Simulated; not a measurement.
**Point defect: Fe on an Al site in AlN**

Theory: DFT LDA, scalar-relativistic, plane waves, PAW. (420 eV cutoff, 2×2×2 k-mesh, shifted by half a step, Gaussian smearing of 0.01 eV, collinear spin)

Host crystal, relaxed:

```
Al N
1.0
     3.08878    0.00000    0.00000
    -1.54439    2.67496    0.00000
     0.00000    0.00000    4.94331
Al N
2 2
Direct
  0.66667 0.33333 0.49901
  0.33333 0.66667 0.99901
  0.66667 0.33333 0.88099
  0.33333 0.66667 0.38099
```

Supercell of 36 atoms, rows in host cell vectors: 1 2 -1; 1 -1 -1; -2 -1 -1. Atoms relax at the host's cell from a start displaced at random by 0.06 Å near the defect, so other minima may exist. The cell is small, so energies carry finite-size errors of tenths of an eV. The host's Kohn–Sham gap is 4.42 eV. Charged cells are corrected for image charges with the computed static dielectric tensor (mean 8.5) and aligned with the host's potential at far atoms (alignment terms reach 0.26 eV). No band-filling term is added, and the Fermi level counts from the host's valence band top.

Defect: Fe on an Al site at (0.667, 0.333, 0.499) of the host cell.

Does the neutral defect carry a moment, and how do its surroundings relax?

It changes the cell's moment by 5.00 μB. The nearest neighbours before are 3 N at 1.88 Å, 1 N at 1.89 Å; after relaxation the atoms near the site are 3 N at 1.93 Å, 1 N at 1.94 Å; the largest move is 0.05 Å.

Charges 0, -1 were computed. Which is stable where in the gap?

Among the charges computed the stable one is 0 at the valence band top, changing to -1 at 2.82 eV. In charge -1 the cell has partly filled bands: a level of the defect may be part filled, the carrier may sit in the host's bands, or levels may cross between the k points, so transitions that involve it are doubtful. Levels between neighbouring charges: (0/-1) 2.82 eV.

Cost: 3 runs of about 11 core-minutes in all, on Intel Xeon Processor @ 2.70GHz (shared hosts).